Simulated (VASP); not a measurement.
**Ge in VASP: one cell, several levels of theory**

Aim: gap, levels, forces and stress of Ge in the diamond structure at fixed geometry. Runs: PBE, r2SCAN, LDA, PBEsol, PBE+SOC.

Code: VASP 6.6.1. PAW datasets, plane waves. The values are computed, spin-unpolarised, and not measurements.

### 1 Starting point

The cell comes from an earlier relaxation with r2SCAN in another program.

Space group Fd-3m (No. 227), cubic; a = 5.674 Å in the conventional setting, 22.83 Å³ an atom. Near Ge stand 4 Ge at 2.46 Å.

As a file:

Space group Fd-3m:1 (No. 227). a = 5.674 Å, b = 5.674 Å, c = 5.674 Å, α = 90.00°, β = 90.00°, γ = 90.00°
| atom | site | symmetry | x | y | z |
| --- | --- | --- | --- | --- | --- |
| Ge | 8b | -43m | 0.0000 | 0.0000 | 0.5000 |

### 2 PBE at this geometry

Input file INCAR:

```
ENCUT = 520.000000
SIGMA = 0.020000
EDIFF = 1.00e-07
GGA = PE
PREC = Accurate
IBRION = -1
ISIF = 2
ISMEAR = -1
NBANDS = 21
NELM = 120
NSW = 0
LASPH = .TRUE.
LCHARG = .FALSE.
LWAVE = .FALSE.
LREAL = .FALSE.
```

Input file KPOINTS:

```
KPOINTS created by Atomic Simulation Environment
0
Gamma
8 8 8
0 0 0
```

Input file KPOINTS_OPT:

```
special points
6
Reciprocal
0.0000000000 0.0000000000 0.0000000000 1
0.5000000000 0.0000000000 0.5000000000 1
0.5000000000 0.2500000000 0.7500000000 1
0.3750000000 0.3750000000 0.7500000000 1
0.5000000000 0.5000000000 0.5000000000 1
0.6250000000 0.2500000000 0.6250000000 1
```

Input file POSCAR:

```
Ge
 1.0000000000000000
    -0.0000000000000000    2.8368735118671840    2.8368735118671840
     2.8368735118671840    0.0000000000000000    2.8368735118671840
     2.8368735118671840    2.8368735118671840    0.0000000000000000
 Ge
   2
Cartesian
  0.0000000000000000 -0.0000000000000000 -0.0000000000000000
  1.4184367559335920  1.4184367559335920  1.4184367559335920
```

The run uses the recommended PBE PAW datasets (28 valence electrons a neutral cell).

### 3 Single point with r2SCAN

Changes to INCAR since step 2:

```diff
@@ -3,3 +3,4 @@
 EDIFF = 1.00e-07
-GGA = PE
+ALGO = Normal
+METAGGA = R2SCAN
 PREC = Accurate
```

KPOINTS is that of step 2.

KPOINTS_OPT is that of step 2.

POSCAR is that of step 2.

### 4 LDA at this geometry

Changes to INCAR since step 3:

```diff
@@ -3,4 +3,3 @@
 EDIFF = 1.00e-07
-ALGO = Normal
-METAGGA = R2SCAN
+GGA = CA
 PREC = Accurate
```

KPOINTS is that of step 3.

KPOINTS_OPT is that of step 3.

POSCAR is that of step 3.

The run uses the recommended LDA PAW datasets (28 valence electrons a neutral cell).

### 5 PBEsol

Changes to INCAR since step 4:

```diff
@@ -3,3 +3,3 @@
 EDIFF = 1.00e-07
-GGA = CA
+GGA = PS
 PREC = Accurate
```

KPOINTS is that of step 4.

KPOINTS_OPT is that of step 4.

POSCAR is that of step 4.

The run uses the recommended PBE PAW datasets (28 valence electrons a neutral cell).

### 6 PBE+SOC

Input file INCAR:

```
ENCUT = 520.000000
SIGMA = 0.020000
EDIFF = 1.00e-07
GGA = PE
PREC = Accurate
IBRION = -1
ISIF = 2
ISMEAR = -1
NBANDS = 39
NELM = 120
NSW = 0
LASPH = .TRUE.
LCHARG = .FALSE.
LWAVE = .FALSE.
LSORBIT = .TRUE.
GGA_COMPAT = .FALSE.
LREAL = .FALSE.
MAGMOM = 0.0 0.0 0.0 0.0 0.0 0.0
```

KPOINTS is that of step 5.

KPOINTS_OPT is that of step 5.

POSCAR is that of step 5.

**Question.** What will these runs give? Wanted: for each run, gap; pressure.

**Answer**, as computed:

```
  level  gap (eV)  pressure (GPa)
    PBE      0.00            2.92
 r2SCAN      0.32            0.02
    LDA      0.00           -1.75
 PBEsol      0.00           -0.02
PBE+SOC      0.00            2.98
```

The gap spans 0.00 eV (LDA, PBE, PBEsol, PBE+SOC) to 0.32 eV (r2SCAN). The PBE bands overlap with and without spin-orbit coupling. A measured gap is 0.666 eV (indirect; 293 K; “Electronic and optical properties of SixGe1-x-ySny alloys lattice-matched to Ge”, 2021, arxiv:2109.02782). The misses are: PBE -0.67, r2SCAN -0.34, LDA -0.67, PBEsol -0.67, PBE+SOC -0.67 eV; r2SCAN comes nearest, though its gap is direct and the measured one indirect. 2 values of this kind are on record (0.666 to 0.744 eV); this one was drawn at random. The calculation is for fixed nuclei; the measurement holds lattice motion too. Leaving spin-orbit runs aside: At this one volume the pressure spans -1.7 GPa (LDA) to 2.9 GPa (PBE): PBE wants the largest cell and LDA the smallest.

**Sources of the measured values.**

The values are for bulk germanium in the cubic diamond structure (Fd-3m); all but the Raman line are taken from reference works and serve as general guides rather than fine tests. The room-temperature lattice constant is 0.5658 nm [5] and the density at 298 K is 5.3234 g/cm³ [6]; the two agree to within 0.1%. At room temperature the linear thermal expansion coefficient is 5.8 × 10⁻⁶ /K and the specific heat is 0.31 J/(g K) [7]. The room-temperature elastic constants are C11 = 1.289, C12 = 0.483 and C44 = 0.671, in units of 10¹² dyn/cm² [3]. Coherent inelastic neutron scattering at room temperature puts the zone-centre optical phonon at 9.02 ± 0.02 THz [1]. Micro-Raman scattering with 488 nm excitation gives 301 cm⁻¹ for the same mode in a bulk reference sample [8], which agrees within the neutron uncertainty. At X the neutron frequencies are 2.38 ± 0.02 THz (TA), 7.14 ± 0.02 THz (the degenerate LA/LO mode) and 8.17 ± 0.03 THz (TO) [1]. At L they are 1.87 ± 0.02 THz (TA), 6.63 ± 0.04 THz (LA), 7.27 ± 0.02 THz (the optical mode of L1 symmetry) and 8.55 ± 0.03 THz (TO) [1].

The fundamental gap is indirect, from Γ8 to L6, and magnetotransmission at 1.5 K gives 0.744 ± 0.001 eV [4]. The 1S indirect exciton, measured at 2.1 and 5.1 K, lies at 0.74046 ± 0.00003 eV [4], lower by the exciton binding energy of roughly 4 meV, so it is not itself the band gap. The direct gap at Γ, from magnetoabsorption, is 0.898 ± 0.001 eV at 1.5 K and 0.805 ± 0.001 eV at 293 K [4], a fall of 0.093 eV on warming. Electroreflectance at 10 K gives a valence-band spin-orbit splitting of 0.297 eV [4]. A static calculation without spin-orbit coupling misses the rise of the valence-band top by a third of this splitting, about 0.1 eV, as well as the zero-point lowering of the gaps, and both omissions make its gaps larger. The pressure coefficients are 5 × 10⁻⁶ eV cm²/kgf for the indirect gap and 12 × 10⁻⁶ eV cm²/kgf for the direct gap [9], or about 0.05 and 0.12 eV/GPa. The static dielectric constant at room temperature is 16.0 [7].

Cyclotron and magnetophonon resonance over 30–100 K give electron masses at the L minimum of 0.0807 ± 0.0008 m0 (transverse) and 1.57 ± 0.03 m0 (longitudinal) [2]. At 30 K the electron mass at Γ is 0.0380 ± 0.0005 m0 from piezomagnetoreflectance, and the split-off hole mass is 0.095 ± 0.007 m0 from piezomagnetoabsorption [2]. Cyclotron resonance at 4 K, with the field along [100], [110] and [111] in turn, gives heavy-hole masses of 0.284 ± 0.001, 0.352 ± 0.004 and 0.376 ± 0.001 m0, and light-hole masses of 0.0438 ± 0.0003, 0.0430 ± 0.0003 and 0.0426 ± 0.0002 m0 [2]. These hole masses describe orbits around the field direction, not the band curvature along it.

Sources

[1] a printed reference work, on heat capacities and phonon frequencies of group IV semiconductors
[2] a printed reference work, on effective masses and transport in group IV semiconductors
[3] a printed reference work, on silicon and semiconductor properties for mechanical sensors
[4] a printed reference work, on band gaps and excitons of Group IV semiconductors
[5] a printed reference work, on introduction to compound semiconductors and their properties
[6] a printed reference work, on unit conversions and silicon and germanium properties
[7] a printed reference work, on semiconductor property tables for germanium, silicon, gallium arsenide
[8] "Defect-free high Sn-content GeSn on insulator grown by rapid melting growth" (2016, doi:10.1038/srep38386)
[9] a printed reference work, on pressure dependence of semiconductor energy gaps

“Electronic and optical properties of SixGe1-x-ySny alloys lattice-matched to Ge”, 2021, arxiv:2109.02782 reports, for a bulk crystal of Ge at 293 K: band gap 0.666 eV (indirect).
